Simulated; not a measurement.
A first try at a single point of Pd3Au, space group Pm-3m, using the program's Python interface.

The script reads `pd3au.extxyz`:
```text
4
Lattice="3.96767809 0.0 0.0 0.0 3.96767809 0.0 0.0 0.0 3.96767809" Properties=species:S:1:pos:R:3 pbc="T T T"
Pd    1.98383905    1.98383905    0.00000000
Pd    1.98383905    0.00000000    1.98383905
Pd    0.00000000    1.98383905    1.98383905
Au    0.00000000    0.00000000    0.00000000
```

The script, `scf_pd3au.py`:
```python
'''SCF run for Pd3Au.'''

import dft as az
import matplotlib.pyplot as plt
import numpy as np

xtal = az.Crystal.from_extxyz('pd3au.extxyz')

# the calculation
base = (
    xtal.calculation()
    .functional('pbe')
    .basis(450)
    .kpoints(spacing=0.4, center='monkhorst-pack')
    .occupations(az.OccupationsMethod.FERMI_DIRAC, width=0.05)
    .compute(forces=True, density_of_states={'energy_step': 0.05, 'method': 'tetrahedron'}, stress=True)
)
session = base.session()
planned = session.plan(threads=1)
outcome = planned.execute()
summary = outcome.report

print(f'free energy      {summary["free_energy_ev"]:.5f} eV')
print(f'per atom         {summary["free_energy_ev"] / len(outcome.lattice.sites):.5f} eV')
print(f'SCF iterations   {summary["n_iterations"]}  (converged: {summary["converged"]})')

if outcome.unlabelled_reasons:
    print('not a label:', outcome.unlabelled_reasons)
else:
    print(outcome.training_frame().splitlines()[0], 'atoms in the frame')

dos = outcome.density_of_states()
energy = np.asarray(dos.energies_ev) - dos.fermi_ev
fig, ax = plt.subplots(figsize=(5, 3.2))
for spin, channel in enumerate(dos.channels):
    ax.plot(energy, (-1) ** spin * np.asarray(channel.g_bin_mean_per_ev), lw=1)
ax.axvline(0, color='k', ls=':')
ax.set(xlim=(-10, 8), xlabel='E - E_F (eV)', ylabel='states/eV', title='Pd3Au')
fig.tight_layout()
fig.savefig('dos.png', dpi=100)
print('states below E_F:', round(float(np.interp(0.0, energy, dos.spin_summed_integrated)), 3))

print('energy terms (eV)')
for term, value in summary['components'].items():
    if abs(value) > 1e-9:
        print(f'  {term:26s} {value:16.5f}')

# pressure is a third of the trace
stress = np.array(summary['stress_gpa'])
print(f'pressure {np.trace(stress) / 3:.3f} GPa')
print(np.round(stress, 3) + 0.0)
```

```console
$ python scf_pd3au.py
Traceback (most recent call last):
  File "scf_pd3au.py", line 18, in <module>
    session = base.session()
  ...
dft.errors.InputError: .kpoints: center="monkhorst-pack" beside spacing= or density=, whose divisions the engine derives: the centring is half a step where a division is even and none where it is odd, and no deck key says so. Give the divisions (mesh= or length=), or center="gamma", with shift=0.5 for a mesh half a step off Γ  [kpoints.mp_grid.shift]
$ echo $?
1
```
(Library frames cut from the traceback.)

Why does it end like this?

The fault: a Monkhorst-Pack centre can't go with a spacing. The change:

```diff
--- before
+++ after
@@ -13,3 +13,3 @@
     .basis(450)
-    .kpoints(spacing=0.4, center='monkhorst-pack')
+    .kpoints(6)
     .occupations(az.OccupationsMethod.FERMI_DIRAC, width=0.05)
```

The mended script runs so:

```console
$ python scf_pd3au.py
free energy      -34068.12635 eV
per atom         -8517.03159 eV
SCF iterations   7  (converged: True)
4 atoms in the frame
states below E_F: 72.878
energy terms (eV)
  e_band                           -644.05168
  e_kinetic                        2146.63631
  e_local                         -7067.42575
  e_nonlocal                        726.14343
  e_hartree                        2905.60196
  e_xc                             -734.17164
  e_vxc                            -910.30880
  e_paw                          -20957.78016
  e_vpaw                          -1350.29793
  e_augmentation_tail                 0.00187
  e_ewald                        -11087.09067
  e_smearing                         -0.04169
pressure 3.683 GPa
[[3.683 0.    0.   ]
 [0.    3.683 0.   ]
 [0.    0.    3.683]]
```

What to keep in mind:
- Total energies depend on the potentials; only differences at equal settings carry meaning.
- The energy terms are those on the plane-wave grid, with the one-centre PAW part apart; e_band, e_vxc and e_vpaw aren't summands of the total.
- The count of states below the Fermi level is interpolated on the energy grid.
- The mesh is modest for a metal, so energies can be off by several to tens of meV an atom and pressures by half a GPa or more; differences at equal mesh fare better.
- Pressure is positive in compression.
- The structure comes from a database of computed cells and needn't be a stable or known phase.
- Gaps and levels are Kohn-Sham values on a finite set of k-points, without spin-orbit coupling.
- The computed bands are complete only to about 6.9 eV above the Fermi level; beyond that the density of states is undercounted.
- Cost: roughly 4 core-seconds.

(Lines on the test bed's own set-up are left out of the output.)
